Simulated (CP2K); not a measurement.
The system is HgS.

```
Hg S
1.0
     3.94674    0.00000    0.00000
     1.97337    3.41798    0.00000
     1.97337    1.13933    3.22250
Hg S
1 1
Direct
  0.00000 0.00000 0.00000
  0.50000 0.50000 0.50000
```

Measurements of this composition are mostly on another form, of space group No. 152.

```yaml
Program: CP2K 2026.2
Task: single point
Functional: PBE
Potentials_or_basis: POTENTIAL_UZH Hg GTH-PBE-q12, S GTH-PBE-q6; TZVP-MOLOPT-PBE-GTH basis
Density_cutoff: 6123 eV
k_mesh: 8 × 8 × 8
Occupations: fermi-dirac, width 0.05 eV
Spin: no spin polarisation
```

On this cell: pressure 0.0 GPa; largest force zero by symmetry; band gap on the k mesh none (metal or under the smearing width).

The same run follows on a disturbed copy (atoms moved at random, drawn with an rms of 0.05 Å):

```
Hg S
1.0
     3.94674    0.00000    0.00000
     1.97337    3.41798    0.00000
     1.97337    1.13933    3.22250
Hg S
1 1
Direct
  0.98708 0.00570 0.00066
  0.50421 0.49313 0.50371
```

What changes?

The energy (extrapolated to zero smearing) moves by +1.7 meV/atom; pressure 0.1 GPa; largest force 0.108 eV/Å; band gap on the k mesh none (metal or under the smearing width).

Forces in eV/Å, atoms in the order of the input:
```
Hg   0.083 -0.067  0.018
S   -0.083  0.067 -0.018
```

Stress tensor (GPa, compression positive):
```
 0.10 -0.05  0.10
-0.05  0.06 -0.03
 0.10 -0.03  0.11
```

Caveats: the basis of atomic orbitals isn't converged, which shifts pressures, moduli and gaps.

Timing: of two timed runs behind this (PBE single point; inputs of 2 atoms), the shorter took 35 s of wall time and the longer 50 s, on one thread of Arm Neoverse V1. Launch command: `OMP_NUM_THREADS=1 cp2k.psmp -i hgs_scf.inp -o hgs_scf.out`. The hosts were shared with other jobs.
